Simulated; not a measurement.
Crystal: P.

```xyz
4
Lattice="1.6477 -5.4650 0.0000 1.6477 5.4650 0.0000 0.0000 0.0000 4.5436" Properties=species:S:1:pos:R:3 pbc="T T T"
P     1.6477   -4.4173    2.6754
P     1.6477    4.4173    1.8683
P     1.6477   -1.0477    0.4035
P     1.6477    1.0477    4.1401
```

* Program: an electronic-structure code
* Task: relaxation of cell and atoms
* Functional: revPBE
* Dispersion: D3(BJ)
* Potentials or basis: built-in PAW
* Cutoff: 420 eV (not typed: the program's choice for these potentials)
* k mesh: 8 × 8 × 6
* Occupations: fermi-dirac, width 0.05 eV
* Spin: no spin polarisation

At the start: volume 20.46 Å³/atom.

Task: Where does the relaxation end?

Result: It ends after 8 steps and the volume is 15.75 Å³/atom (-23.0 %); space group Cmce (No. 64, to 0.05 Å).

Step by step:
| step | energy change (eV) | largest force (eV/Å) | volume (Å³) |
| --- | --- | --- | --- |
| 1 | 0.0000 | 0.3990 | 81.83 |
| 2 | -0.1939 | 0.1327 | 73.18 |
| 3 | -0.3024 | 0.1773 | 67.35 |
| 4 | -0.3428 | 0.1874 | 64.53 |
| 5 | -0.3598 | 0.0606 | 63.71 |
| 6 | -0.3620 | 0.0152 | 63.05 |
| 7 | -0.3620 | 0.0024 | 63.02 |
| 8 | -0.3612 | 0.0026 | 63.02 |

Final structure:
```
P
1.0
     1.67335   -4.95107    0.00000
     1.67335    4.95107    0.00000
     0.00000    0.00000    3.80324
P
4
Direct
  0.88880 0.11120 0.55562
  0.11120 0.88880 0.44438
  0.61120 0.38880 0.05562
  0.38880 0.61120 0.94438
```

Caveat: the volume moved by over 15 %; the plane-wave basis is chosen anew once the cell has moved, so the energies of steps on either side of that aren't comparable; pairwise dispersion overbinds metals, which lowers pressure and volume; the PAW data sets come from PBE, with cores solved anew for the run's functional, which leaves a small shift of forces and pressure.

Run time: the revPBE+D3(BJ) cell relaxation behind this (4 atoms in its input) took 54 s of wall time on 2 threads of Intel Xeon at 2.5 GHz (Skylake/Cascade Lake), with a peak memory of 0.45 GiB. The command was `dft run input.yaml --threads 2 --pin off --max-ram 5632MiB --backend cpu --events-out ev --progress --plain --runs-dir out`. The host was shared, so the time is rough. The program was a development build.
